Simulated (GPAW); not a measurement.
Crystal: WSeS.

```
CELL_PARAMETERS angstrom
3.24811 0.00000 0.00000
-1.62406 2.81295 0.00000
0.00000 0.00000 13.45876
ATOMIC_POSITIONS crystal
W 0.66667 0.33333 0.74315
W 0.33333 0.66667 0.25685
Se 0.66667 0.33333 0.13072
Se 0.33333 0.66667 0.86928
S 0.33333 0.66667 0.62976
S 0.66667 0.33333 0.37024
```

The cell comes from a database or a generator and needn't be the stable form of this composition.

Base run:

| Quantity | Value |
| --- | --- |
| Program | GPAW 26.7.0 |
| Functional | PBEsol |
| Potentials or basis | PAW data sets generated in the run's folder for this functional |
| Cutoff | 600 eV |
| Basis | pw |
| k mesh | 7 × 7 × 2 |
| Occupations | fermi-dirac, width 0.05 eV |
| Spin | no spin polarisation |
| Hubbard terms | W d U = 6 eV |

Its results: pressure 0.1 GPa; largest force 0.218 eV/Å.

Question: The run is repeated on the same cell with these changes: hubbard terms from W d U = 6 eV to W d U = 1 eV. What comes out?

Answer: Pressure -2.4 GPa; largest force 0.070 eV/Å.

Caveats: this functional lacks dispersion, which binds the layers, so the pressure and a relaxed spacing across them are unreliable.

Cost: of two timed runs behind this (PBEsol+U band structure; inputs of 6 atoms), the shorter took 4.7 min of wall time and the longer 5.2 min, on one thread of Intel Xeon Platinum 8259CL (Skylake/Cascade Lake). The hosts were shared with other jobs, which can slow a run.
